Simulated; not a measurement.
Computed with an electronic-structure code (plane waves, PAW, 420 eV cutoff): PBE, scalar-relativistic, no spin polarisation, Γ-centred 8×8×8 mesh, 0.05 eV Gaussian smearing. The datasets are the program's generated set soft_2.

A compound GeX2 has these computed properties.

```json
{
  "Space group": "I-42d (No. 122)",
  "Conventional cell": "a = 6.070 Å, b = 6.070 Å, c = 9.649 Å, α = 90.00°, β = 90.00°, γ = 90.00°",
  "Volume": "29.63 Å³/atom",
  "Band gap": "1.62 eV",
  "Smallest direct gap": "1.68 eV",
  "Bader charges": "Ge 0.91; X -0.46 e",
  "Formation energy from the elements (0 K, uncorrected)": "-0.26 eV/atom"
}
```

Sites: Ge on 4b, X on 8d.

Q: Which element is X?
A. As
B. Br
C. Se

A: C. X is Se, so the compound is GeSe2.

The chain of runs began from a cell as deposited in COD, expanded in volume.

Kohn–Sham gaps of semilocal functionals lie under measured ones, often by a third or more.

Cost: 5 of the runs behind this (inputs of 6 atoms) took 60 s to 2.3 min of wall time each (median 98 s), on 4 threads of Arm Neoverse V2. The hosts were shared with other jobs. The program was a development build.
